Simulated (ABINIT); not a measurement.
# CuAu3 (Pm-3m) in ABINIT: reference runs

Reference runs on CuAu3: the cell as given and a disturbed copy.

Everything below comes from runs of ABINIT 10.8.3 (patched build). Logs are shortened: lines on timing, memory, paths and dates and some standing lists are left out, and cuts for length are marked. The log counts tension as positive stress, the text compression.

## Step 1: Starting point

Symmetry: Pm-3m, No. 221, cubic system. Conventional cell: a = 3.980 Å, b = 3.980 Å, c = 3.980 Å, α = 90.00°, β = 90.00°, γ = 90.00°. Au (site symmetry 4/mmm) is surrounded by 8 Au at 2.81 Å and 4 Cu at 2.81 Å. Cu (site symmetry m-3m) is surrounded by 12 Au at 2.81 Å.

## Step 2: Single point, PBE

Contents of run.abi:

```
# Pseudopotentials
pp_dirpath "./"
pseudos "Au.GGA_PBE-JTH.xml, Cu.GGA_PBE-JTH.xml"

# Structure
acell 7.521109976 7.521109976 7.521109976
rprim
     1.0000000000     0.0000000000     0.0000000000
     0.0000000000     1.0000000000     0.0000000000
     0.0000000000     0.0000000000     1.0000000000
ntypat 2
znucl 79 29
natom 4
typat 1 1 1 2
xred
     0.5000000000     0.5000000000     0.0000000000
     0.5000000000     0.0000000000     0.5000000000
     0.0000000000     0.5000000000     0.5000000000
     0.0000000000     0.0000000000     0.0000000000

# Plane-wave basis
ecut 26.0
pawecutdg 48.0
pawxcdev 0

# k points
kptopt 1
ngkpt 7 7 7
nshiftk 1
shiftk 0.0 0.0 0.0

# Exchange and correlation
ixc 11

# Bands and occupations
nband 32
occopt 3
tsmear 0.05 eV

# SCF cycle
nstep 100
tolvrs 1.0e-9

# Output
iomode 3
prtwf 0
prteig 0
prtebands 0
enunit 1
prtden 1
prtvha 1
prtvclmb 1
prtpot 1
```

Potentials or basis: JTH PAW PBE v2.0.

Command:

```
$ abinit run.abi > log 2>&1
```

run.abo:

```text
.Version 10.8.3 of ABINIT
 Symmetries : space group Pm -3 m (#221); Bravais cP (primitive cubic)
================================================================================
 Values of the parameters that define the memory need of the present run
     intxc =       0    ionmov =       0      iscf =      17    lmnmax =      18
     lnmax =       6     mgfft =      36  mpssoang =       3    mqgrid =    3001
     natom =       4  nloc_mem =       2    nspden =       1   nspinor =       1
    nsppol =       1      nsym =      48    n1xccc =       1    ntypat =       2
    occopt =       3   xclevel =       2
       mpw =        2718          nfft =       46656          nkpt =          20
 PAW method is used; the additional fine FFT grid is defined by:
   mgfftf=        48    nfftf =    110592
================================================================================
================================================================================

--------------------------------------------------------------------------------
------------- Echo of variables that govern the present computation ------------
--------------------------------------------------------------------------------
 -outvars: echo values of preprocessed input variables --------
            acell      7.5211099760E+00  7.5211099760E+00  7.5211099760E+00 Bohr
              amu      1.96966540E+02  6.35460000E+01
             ecut      2.60000000E+01 Hartree
           enunit           1
              ixc          11
         kptrlatt        7    0    0      0    7    0      0    0    7
          kptrlen      5.26477698E+01
            natom           4
            nband          32
            ngfft          36      36      36
          ngfftdg          48      48      48
             nkpt          20
            nstep         100
             nsym          48
           ntypat           2
           occopt           3
        pawecutdg      4.80000000E+01 Hartree
         pawxcdev           0
        prtebands           0
           prteig           0
           prtpot           1
         prtvclmb           1
           prtvha           1
            prtwf           0
          spgroup         221
           tolvrs      1.00000000E-09
           tsmear      1.83746611E-03 Hartree
            typat      1  1  1  2
           useylm           1
           xangst      1.9899999986E+00  1.9899999986E+00  0.0000000000E+00
                       1.9899999986E+00  0.0000000000E+00  1.9899999986E+00
                       0.0000000000E+00  1.9899999986E+00  1.9899999986E+00
                       0.0000000000E+00  0.0000000000E+00  0.0000000000E+00
            xcart      3.7605549880E+00  3.7605549880E+00  0.0000000000E+00
                       3.7605549880E+00  0.0000000000E+00  3.7605549880E+00
                       0.0000000000E+00  3.7605549880E+00  3.7605549880E+00
[... 165 lines left out ...]
    2     -0.00000000000000    -0.00000000000000    -0.00000000000000
    3     -0.00000000000000    -0.00000000000000    -0.00000000000000
    4     -0.00000000000000    -0.00000000000000    -0.00000000000000
 frms,max,avg= 0.0000000E+00 0.0000000E+00   0.000E+00  0.000E+00  0.000E+00 h/b

 cartesian forces (eV/Angstrom) at end:
    1     -0.00000000000000    -0.00000000000000    -0.00000000000000
    2     -0.00000000000000    -0.00000000000000    -0.00000000000000
    3     -0.00000000000000    -0.00000000000000    -0.00000000000000
    4     -0.00000000000000    -0.00000000000000    -0.00000000000000
 frms,max,avg= 0.0000000E+00 0.0000000E+00   0.000E+00  0.000E+00  0.000E+00 e/A
 length scales=  7.521109976000  7.521109976000  7.521109976000 bohr
              =  3.979999997294  3.979999997294  3.979999997294 angstroms
 Fermi (or HOMO) energy (eV) =   7.67234   Average Vxc (eV)= -11.82649
 Eigenvalues (   eV  ) for nkpt=  20  k points:
 kpt#   1, nband= 32, wtk=  0.00292, kpt=  0.0000  0.0000  0.0000 (reduced coord)
-104.34002  -61.73282  -61.73282  -61.73282   -2.20952    0.21521    1.04390    1.04390
   1.04390    1.16383    1.16383    3.58217    3.58217    3.58217    4.83648    4.83648
   5.78700    6.06924    6.06924    6.16284    6.16284    6.16284    6.27870    6.27870
   6.27870    8.76067    8.76067    8.76067   13.69291   13.69291   14.51118   17.67982
 prteigrs : prtvol=0 or 1, do not print more k-points.

--- !EnergyTerms
iteration_state     : {dtset: 1, }
comment             : Components of total free energy in Hartree
kinetic             :  3.87418282555552E+01
hartree             :  6.67425929438898E+01
xc                  : -1.17879025927878E+01
Ewald energy        : -2.13239536307629E+02
psp_core            :  1.74554624270362E+01
local_psp           : -1.73064801307265E+02
PAW spherical_terms : -2.52787744182594E+01
internal            : -3.00431130999460E+02
'-kT*entropy'       : -4.83016913257306E-04
total_energy        : -3.00431614016374E+02
total_energy_eV     : -8.17516068950302E+03
...

--- !EnergyTermsDC
iteration_state     : {dtset: 1, }
comment             : '"Double-counting" decomposition of free energy'
band_energy         : -1.52536655843370E+01
Ewald energy        : -2.13239536307629E+02
psp_core            :  1.74554624270362E+01
xc_dc               : -6.42426916282841E+01
PAW spherical_terms : -2.51507290861810E+01
internal            : -3.00431160179395E+02
'-kT*entropy'       : -4.83016913257306E-04
total_energy_dc     : -3.00431643196309E+02
total_energy_dc_eV  : -8.17516148352950E+03
...

--- !EnergyTermsWithPAWCore
iteration_state     : {dtset: 1, }
comment             : 'Components of total free energy, including PAW core contributions'
Total energy        : -5.86909544254355E+04
Total energy DC     : -5.86909544546154E+04
Total energy (eV)   : -1.59706223001579E+06
Total energy DC (eV): -1.59706223080982E+06
...

 Cartesian components of stress tensor (hartree/bohr^3)
  sigma(1 1)= -2.73101036E-04  sigma(3 2)=  0.00000000E+00
  sigma(2 2)= -2.73101036E-04  sigma(3 1)=  0.00000000E+00
  sigma(3 3)= -2.73101036E-04  sigma(2 1)=  0.00000000E+00

-Cartesian components of stress tensor (GPa)         [Pressure=  8.0349E+00 GPa]
- sigma(1 1)= -8.03490988E+00  sigma(3 2)=  0.00000000E+00
- sigma(2 2)= -8.03490988E+00  sigma(3 1)=  0.00000000E+00
- sigma(3 3)= -8.03490988E+00  sigma(2 1)=  0.00000000E+00

== END DATASET(S) ==============================================================
================================================================================

 -outvars: echo values of variables after computation  --------
            acell      7.5211099760E+00  7.5211099760E+00  7.5211099760E+00 Bohr
           etotal     -3.0043164320E+02
            fcart     -0.0000000000E+00 -0.0000000000E+00 -0.0000000000E+00
                      -0.0000000000E+00 -0.0000000000E+00 -0.0000000000E+00
                      -0.0000000000E+00 -0.0000000000E+00 -0.0000000000E+00
                      -0.0000000000E+00 -0.0000000000E+00 -0.0000000000E+00
           strten     -2.7310103580E-04 -2.7310103580E-04 -2.7310103580E-04
                       0.0000000000E+00  0.0000000000E+00  0.0000000000E+00
           xangst      1.9899999986E+00  1.9899999986E+00  0.0000000000E+00
                       1.9899999986E+00  0.0000000000E+00  1.9899999986E+00
                       0.0000000000E+00  1.9899999986E+00  1.9899999986E+00
                       0.0000000000E+00  0.0000000000E+00  0.0000000000E+00
             xred      5.0000000000E-01  5.0000000000E-01  0.0000000000E+00
                       5.0000000000E-01  0.0000000000E+00  5.0000000000E-01
                       0.0000000000E+00  5.0000000000E-01  5.0000000000E-01
                       0.0000000000E+00  0.0000000000E+00  0.0000000000E+00
 Calculation completed.
```

Wall time 83 s (1 thread of Intel Xeon 6975P-C (Granite Rapids), shared host); peak memory 0.19 GiB.

Results:

| Property | Result |
| --- | --- |
| Free energy | -8175.1615 eV |
| Pressure | 8.0 GPa |
| Band gap on the k mesh | none (metal or under the smearing width) |
| Valence electrons inside the program's atomic spheres | Au 9.53; Cu 17.31 |

Levels at points of the mesh, in eV from the Fermi level:
```csv
k point,band 22,band 23,band 24,band 25,band 26,band 27,band 28,band 29,band 30,band 31
"(0.00, 0.00, 0.00)",-1.51,-1.39,-1.39,-1.39,1.09,1.09,1.09,6.02,6.02,6.84
```

Spin-orbit coupling is left out, which matters for the levels of Au.

## Step 3: Equation of state, PBE

Contents of run.abi:

```
# Datasets: one volume each
ndtset 7
getwfk -1
scalecart1 3*0.9795861087
scalecart2 3*0.9864848297
scalecart3 3*0.9932883884
scalecart4 3*1.0000000000
scalecart5 3*1.0066227096
scalecart6 3*1.0131594038
scalecart7 3*1.0196128224

# Pseudopotentials
pp_dirpath "./"
pseudos "Au.GGA_PBE-JTH.xml, Cu.GGA_PBE-JTH.xml"

# Structure
acell 3*1.0 Angstrom
rprim
     3.9800000000     0.0000000000     0.0000000000
     0.0000000000     3.9800000000     0.0000000000
     0.0000000000     0.0000000000     3.9800000000
ntypat 2
znucl 79 29
natom 4
typat 1 1 1 2
xred
     0.5000000000     0.5000000000     0.0000000000
     0.5000000000     0.0000000000     0.5000000000
     0.0000000000     0.5000000000     0.5000000000
     0.0000000000     0.0000000000     0.0000000000

# Plane-wave basis
ecut 26.0
pawecutdg 48.0
pawxcdev 0

# k points
kptopt 1
ngkpt 7 7 7
nshiftk 1
shiftk 0.0 0.0 0.0

# Exchange and correlation
ixc 11

# Bands and occupations
nband 32
occopt 3
tsmear 0.00183747

# SCF cycle
nstep 100
tolvrs 1.0e-9

# Output
iomode 3
prtwf 1
prtden 0
prteig 0
prtebands 0
enunit 1
```

Potentials or basis: JTH PAW PBE v2.0.

Command:

```
$ abinit run.abi > log 2>&1
```

run.abo:

```text
.Version 10.8.3 of ABINIT
 DATASET    1 : space group Pm -3 m (#221); Bravais cP (primitive cubic)
================================================================================
 Values of the parameters that define the memory need for DATASET  1.
     intxc =       0    ionmov =       0      iscf =      17    lmnmax =      18
     lnmax =       6     mgfft =      36  mpssoang =       3    mqgrid =    3001
     natom =       4  nloc_mem =       2    nspden =       1   nspinor =       1
    nsppol =       1      nsym =      48    n1xccc =       1    ntypat =       2
    occopt =       3   xclevel =       2
       mpw =        2552          nfft =       46656          nkpt =          20
 PAW method is used; the additional fine FFT grid is defined by:
   mgfftf=        48    nfftf =    110592
================================================================================
================================================================================
[... 71 lines left out ...]
 DATASET    7 : space group Pm -3 m (#221); Bravais cP (primitive cubic)
================================================================================
 Values of the parameters that define the memory need for DATASET  7.
     intxc =       0    ionmov =       0      iscf =      17    lmnmax =      18
     lnmax =       6     mgfft =      36  mpssoang =       3    mqgrid =    3001
     natom =       4  nloc_mem =       2    nspden =       1   nspinor =       1
    nsppol =       1      nsym =      48    n1xccc =       1    ntypat =       2
    occopt =       3   xclevel =       2
       mpw =        2884          nfft =       46656          nkpt =          20
 PAW method is used; the additional fine FFT grid is defined by:
   mgfftf=        48    nfftf =    110592
================================================================================
================================================================================

--------------------------------------------------------------------------------
------------- Echo of variables that govern the present computation ------------
--------------------------------------------------------------------------------
 -outvars: echo values of preprocessed input variables --------
            acell      1.8897261259E+00  1.8897261259E+00  1.8897261259E+00 Bohr
              amu      1.96966540E+02  6.35460000E+01
             ecut      2.60000000E+01 Hartree
           enunit           1
           getwfk          -1
              ixc          11
[... 179 lines left out ...]

================================================================================

--- !BeginCycle
iteration_state: {dtset: 1, }
solver: {iscf: 17, nstep: 100, nline: 4, wfoptalg: 10, }
tolerances: {tolvrs: 1.00E-09, }
...
[... 1479 lines left out ...]
-Cartesian components of stress tensor (GPa)         [Pressure= -1.2059E+00 GPa]
- sigma(1 1)=  1.20590297E+00  sigma(3 2)=  0.00000000E+00
- sigma(2 2)=  1.20590297E+00  sigma(3 1)=  0.00000000E+00
- sigma(3 3)=  1.20590297E+00  sigma(2 1)=  0.00000000E+00

== END DATASET(S) ==============================================================
================================================================================

 -outvars: echo values of variables after computation  --------
            acell      1.8897261259E+00  1.8897261259E+00  1.8897261259E+00 Bohr
           etotal1    -3.0041902958E+02
           etotal2    -3.0042458485E+02
           etotal3    -3.0042873769E+02
           etotal4    -3.0043164320E+02
           etotal5    -3.0043345985E+02
           etotal6    -3.0043432339E+02
           etotal7    -3.0043435984E+02
            fcart1    -0.0000000000E+00 -0.0000000000E+00 -0.0000000000E+00
                      -0.0000000000E+00 -0.0000000000E+00 -0.0000000000E+00
                      -0.0000000000E+00 -0.0000000000E+00 -0.0000000000E+00
                      -0.0000000000E+00 -0.0000000000E+00 -0.0000000000E+00
            fcart2    -0.0000000000E+00 -0.0000000000E+00 -0.0000000000E+00
                      -0.0000000000E+00 -0.0000000000E+00 -0.0000000000E+00
                      -0.0000000000E+00 -0.0000000000E+00 -0.0000000000E+00
                      -0.0000000000E+00 -0.0000000000E+00 -0.0000000000E+00
            fcart3    -0.0000000000E+00 -0.0000000000E+00 -0.0000000000E+00
                      -0.0000000000E+00 -0.0000000000E+00 -0.0000000000E+00
[... 66 lines left out ...]
                       1.9900000000E+00  0.0000000000E+00  1.9900000000E+00
                       0.0000000000E+00  1.9900000000E+00  1.9900000000E+00
                       0.0000000000E+00  0.0000000000E+00  0.0000000000E+00
           xangst5     2.0031791921E+00  2.0031791921E+00  0.0000000000E+00
                       2.0031791921E+00  0.0000000000E+00  2.0031791921E+00
                       0.0000000000E+00  2.0031791921E+00  2.0031791921E+00
                       0.0000000000E+00  0.0000000000E+00  0.0000000000E+00
           xangst6     2.0161872136E+00  2.0161872136E+00  0.0000000000E+00
                       2.0161872136E+00  0.0000000000E+00  2.0161872136E+00
                       0.0000000000E+00  2.0161872136E+00  2.0161872136E+00
                       0.0000000000E+00  0.0000000000E+00  0.0000000000E+00
           xangst7     2.0290295166E+00  2.0290295166E+00  0.0000000000E+00
                       2.0290295166E+00  0.0000000000E+00  2.0290295166E+00
                       0.0000000000E+00  2.0290295166E+00  2.0290295166E+00
                       0.0000000000E+00  0.0000000000E+00  0.0000000000E+00
             xred      5.0000000000E-01  5.0000000000E-01  0.0000000000E+00
                       5.0000000000E-01  0.0000000000E+00  5.0000000000E-01
                       0.0000000000E+00  5.0000000000E-01  5.0000000000E-01
                       0.0000000000E+00  0.0000000000E+00  0.0000000000E+00
 Calculation completed.
```

Run time: 13 min. Hardware: 1 thread of Intel Xeon 6975P-C (Granite Rapids), shared host; peak memory 0.21 GiB.

What came out:

```yaml
Equilibrium_volume: 16.56 Å³/atom
Bulk_modulus: 141 GPa
Pressure_derivative_of_the_bulk_modulus: 6.0
```

Energy against volume, from the lowest point:
```tsv
volume (Å³/atom)	energy (meV/atom)
14.816	104.29
15.131	66.50
15.446	38.25
15.761	18.48
16.076	6.12
16.392	0.25
16.707	0.00
```

Caveat: pressures at fixed basis lie under the slope of the energies. PBE usually gives volumes a little too large and moduli too small.

## Step 4: Single point, PBE (atoms moved at random, drawn with an rms of 0.05 Å)

Contents of run.abi:

```
# Pseudopotentials
pp_dirpath "./"
pseudos "Au.GGA_PBE-JTH.xml, Cu.GGA_PBE-JTH.xml"

# Structure
acell 3.98 3.98 3.98 Angstrom
rprim
     1.0000000000     0.0000000000     0.0000000000
     0.0000000000     1.0000000000     0.0000000000
     0.0000000000     0.0000000000     1.0000000000
ntypat 2
znucl 79 29
natom 4
typat 1 1 1 2
xred
     0.5220100000     0.4998260000    -0.0032870000
     0.4913490000    -0.0066040000     0.4921100000
     0.0048820000     0.4965450000     0.4838950000
     0.0010370000     0.0045990000     0.0083420000
chkprim 0
chksymtnons 0
tolsym 1.0e-6

# Plane-wave basis
ecut 707.496042 eV
pawecutdg 48.0
pawxcdev 0

# k points
kptopt 1
ngkpt 7 7 7
nshiftk 1
shiftk 0.0 0.0 0.0

# Exchange and correlation
ixc 11

# Bands and occupations
nband 32
occopt 3
tsmear 0.05 eV

# SCF cycle
nstep 100
tolvrs 1.0e-9

# Output
iomode 3
prtwf 0
prtden 0
prteig 0
prtebands 0
```

Command:

```
$ abinit run.abi > log 2>&1
```

Wall time 15 min (1 thread of Intel Xeon 6975P-C (Granite Rapids), shared host); peak memory 0.49 GiB.

The run converged. Its results:

- Free energy: -8175.1096 eV
- Pressure: 8.7 GPa
- Largest force: 0.693 eV/Å
- Band gap on the k mesh: none (metal or under the smearing width)
- Valence electrons inside the program's atomic spheres: Au 9.55; Cu 17.32

Forces in eV/Å, atoms in the order of the input:
```
Au  -0.477 -0.099 -0.493
Au   0.275  0.217  0.315
Au   0.113 -0.020  0.524
Cu   0.089 -0.099 -0.346
```

Stress tensor (GPa, compression positive):
```
 8.70 -0.12  0.48
-0.12  8.69  0.14
 0.48  0.14  8.68
```

Levels at points of the mesh, in eV from the Fermi level:
| k point | band 24 | band 25 | band 26 | band 27 | band 28 | band 29 |
| --- | --- | --- | --- | --- | --- | --- |
| (0.00, 0.00, 0.00) | -1.40 | -1.40 | 1.10 | 1.12 | 1.14 | 6.00 |

Spin-orbit coupling is left out, which matters for the levels of Au.

## Step 5: Summary

```tsv
task	cell	gap on the mesh (eV)	pressure (GPa)
single point	as given	none	8.0
equation of state	as given	-	-
single point	atoms moved at random, drawn with an rms of 0.05 Å	none	8.7
```

Alike in all rows: level PBE; potentials or basis JTH PAW PBE v2.0; no spin polarisation; k mesh 7 × 7 × 7; cutoff (eV) 707; smearing fermi-dirac 0.05 eV.

Caveats: pressures at fixed basis lie under the slope of the energies (some runs).

Total energies depend on the potentials used, so only differences within one code and one set of settings carry meaning.
